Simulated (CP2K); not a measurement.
Th:

```
CELL_PARAMETERS angstrom
3.55936 0.00000 0.00000
-1.18645 3.35580 0.00000
-1.18645 -1.67790 2.90621
ATOMIC_POSITIONS crystal
Th 0.00000 0.00000 0.00000
```

This isn't the form of Th at room conditions, which is fcc.

Base run:

- Program: CP2K 2026.2
- Functional: r2SCAN
- Potentials or basis: GTH_POTENTIALS Th GTH-PBE-q12; DZVP-MOLOPT-SR-GTH basis
- Density cutoff: 9184 eV
- k mesh: 9 × 9 × 9
- Occupations: fermi-dirac, width 0.05 eV
- Spin: no spin polarisation

Its results: band gap on the k mesh none (metal or under the smearing width); pressure -1.8 GPa.

After a change of settings the same cell gave: band gap on the k mesh none (metal or under the smearing width); pressure -3.7 GPa. Which change was it?
A. functional from r2SCAN to BEEF-vdW
B. functional from r2SCAN to OLYP
C. functional from r2SCAN to PBEsol
D. functional from r2SCAN to PBE

D.

Caveats: spin-orbit coupling is left out, which moves the levels of the heavy elements; the basis of atomic orbitals isn't converged, which shifts pressures, moduli and gaps; the potentials were made for another functional, which shifts forces and pressure (some runs).

Run times: 7 timed runs behind this needed 2.9 to 6.4 min of wall time each (median 3.1 min), on 4 threads of Arm Neoverse N1. Launch command: `OMP_NUM_THREADS=4 cp2k.psmp -i th_charges.inp -o th_charges.out`. The hosts were shared, so the times are rough.
